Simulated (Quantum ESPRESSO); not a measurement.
Here is a Quantum ESPRESSO 7.5 calculation.

The input pw.in:

```
&CONTROL
  calculation = 'scf'
  prefix = 'pwscf'
  outdir = './tmp'
  pseudo_dir = './pseudo'
  tprnfor = .true.
  tstress = .true.
  disk_io = 'nowf'
/
&SYSTEM
  ibrav = 0
  nat = 2
  ntyp = 2
  ecutwfc = 88
  nbnd = 14
  occupations = 'smearing'
  smearing = 'fd'
  degauss = 0.00367493
/
&ELECTRONS
  conv_thr = 4d-10
  electron_maxstep = 120
  mixing_beta = 0.5
/
ATOMIC_SPECIES
Ba   137.3270 Ba_ONCV_PBE-1.2.upf
O     15.9990 O_ONCV_PBE-1.2.upf
CELL_PARAMETERS angstrom
   0.0000000000    2.7500000000    2.7500000000
   2.7500000000    0.0000000000    2.7500000000
   2.7500000000    2.7500000000    0.0000000000
ATOMIC_POSITIONS crystal
Ba     0.0000000000    0.0000000000    0.0000000000
O      0.5000000000    0.5000000000    0.5000000000
K_POINTS automatic
5 5 5 0 0 0
```

Potentials or basis: SG15 PBE 1.2.

Launch:

```sh
$ OMP_NUM_THREADS=1 mpirun -n 2 pw.x -nk 2 -in pw.in > pw.out
```

Question: Estimate the pressure.

Answer: 2.9 GPa.

Question: Estimate the band gap on the k mesh.

Answer: 2.24 eV, indirect (least direct gap 2.44 eV).

Caveat: spin-orbit coupling is left out, which moves the levels of the heavy elements; an odd mesh through Γ misses points on the zone boundary, where band edges often lie.

Cost: the PBE single point behind this (2 atoms in its input) needed 9.5 s on 2 MPI ranks of Arm Neoverse V1. The host was shared with other jobs, which can slow a run.
